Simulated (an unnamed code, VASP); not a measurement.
## One calculation of LuH2, two programs

Contents of run.py:

```python
from ase.calculators.vasp import Vasp
from ase.dft.bandgap import bandgap
from ase.io import read

atoms = read('POSCAR')
calc = Vasp(
    directory='calc',
    xc='pbesol',
    pp='PBE',
    setups={'base': 'minimal'},
    prec='Accurate',
    encut=520,
    ediff=1e-07,
    ismear=0,
    sigma=0.05,
    lreal=False,
    lasph=True,
    nelm=80,
    algo='Fast',
    isif=2,
    lwave=False,
    lcharg=False,
    kpts=[9, 9, 9],
    gamma=True,
    nbands=20,
)
atoms.calc = calc

print('energy (eV):', atoms.get_potential_energy())
print('free energy (eV):', atoms.get_potential_energy(force_consistent=True))
print('forces (eV/A):')
print(atoms.get_forces())
print('stress (eV/A^3, Voigt):', atoms.get_stress())
print('Fermi level (eV):', calc.get_fermi_level())
gap, top, bottom = bandgap(calc)
print('band gap (eV):', gap, 'from (spin, k, band)', top, 'to', bottom)
```

POSCAR

```
LuH2
1.0
    0.0000000000      2.5165000000      2.5165000000
    2.5165000000      0.0000000000      2.5165000000
    2.5165000000      2.5165000000      0.0000000000
Lu H
1 2
Direct
    0.0000000000      0.0000000000      0.0000000000
    0.7500000000      0.7500000000      0.7500000000
    0.2500000000      0.2500000000      0.2500000000
```

input.yaml

```yaml
crystal:
  lattice:
    - [0.0, 2.5165, 2.5165]
    - [2.5165, 0.0, 2.5165]
    - [2.5165, 2.5165, 0.0]
  atoms:
    - { symbol: Lu, position: [0.0, 0.0, 0.0] }
    - { symbol: H, position: [0.75, 0.75, 0.75] }
    - { symbol: H, position: [0.25, 0.25, 0.25] }
hamiltonian:
  xc: pbesol
  pseudopotentials: { kind: paw }
kpoints:
  mp_grid: { grid: [9, 9, 9] }
scf:
  occupations: { method: gaussian, width: 0.05 }
output:
  forces: true
  stress: true
  eigenvalues: true
  write_density: true
  write_potential: true
  elf: true
  volumetric_format: npy
```

Alike in both runs: task single point; functional PBEsol; k mesh 9 × 9 × 9; occupations gaussian, width 0.05 eV; no spin polarisation.

|  | VASP | unnamed code |
| --- | --- | --- |
| version | VASP 6.6.1 | unnamed code |
| potentials or method | VASP PAW PBE potentials, release 64 (Lu, H) | unnamed-code PAW |
| plane-wave cutoff (eV) | 520 | 420 |
| valence electrons in the cell | 27 | 27 |

```tsv
	VASP	unnamed code	unnamed code less VASP
gap on the k mesh at the Fermi level (eV)	none	none	-
pressure (GPa)	-3.8	-4.0	-0.27
```

A gap of «none» marks a metal or a gap that the smearing closes. The functional is the same, so the differences come from potentials, cutoffs and numerics.

Caveats: the PAW data sets were made with another functional, which shifts forces and pressure a little (VASP); the PAW data sets come from PBE, with cores solved anew for the run's functional, which leaves a small shift of forces and pressure (unnamed code). The runs have no spin-orbit coupling, so splittings on Lu are missing.

Run times:

- unnamed code: 0.85 s of wall time on 2 threads of an Intel Xeon 6975P-C (Granite Rapids), started by `dft run input.yaml --threads 2 --pin off --max-ram 5632MiB --backend cpu --events-out ev --progress --plain --runs-dir out`.

Each run was timed once on a host shared with other jobs, which can slow it. A time includes anything else that the run computed. The unnamed code was a development build.
